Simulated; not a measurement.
# VIr: strain energy, fitted

VIr, P4/mmm, a = 2.752 Å, c = 3.667 Å. The structure is a COD entry; whether it is the stable form wasn't checked. The program: PBE, PAW, 420 eV, Γ-centred 16×16×12 mesh on 2 atoms, Gaussian smearing 0.10 eV; no spin polarisation. Series: strain along c alone, the other axes held, atoms fixed by symmetry; x is the strain in per cent. y is the free energy over the unstrained cell, V0 = 13.890 Å³/atom.

| x (%) | y (meV/atom) |
| --- | --- |
| -4.5 | ? |
| -3.0 | 17.51 |
| -1.5 | 4.19 |
| 0.0 | 0.00 |
| 1.5 | 3.71 |
| 3.0 | 14.40 |
| 4.5 | 31.44 |

Task: Fit y = c2 x² + c3 x³ to the other rows, turn c2 into a modulus, and predict the missing energy.

Result: Least squares on the rows shown. y = 1.7826 x² − 0.052127 x³. In eV per unit strain² c2 is 17.83; this is C33 with relaxed ions (E = ½ C33 V0 ε²): 2 × 17.83 × 160.2 / (13.890) = 411 GPa. At x = -4.5 the fit asked for gives 40.85 meV/atom. The run gave 40.97 meV/atom, so the fit is 0.12 meV/atom too low, within the rms miss on the fitted rows (0.13 meV/atom).

Spin–orbit coupling is left out, which can shift energies with elements as heavy as these.

Time and hardware: 7 of the runs behind this (PBE single point; inputs of 2 atoms) took 8.6 to 12 s of wall time each (median 11 s), on one thread (processor not recorded). The program was a development build.
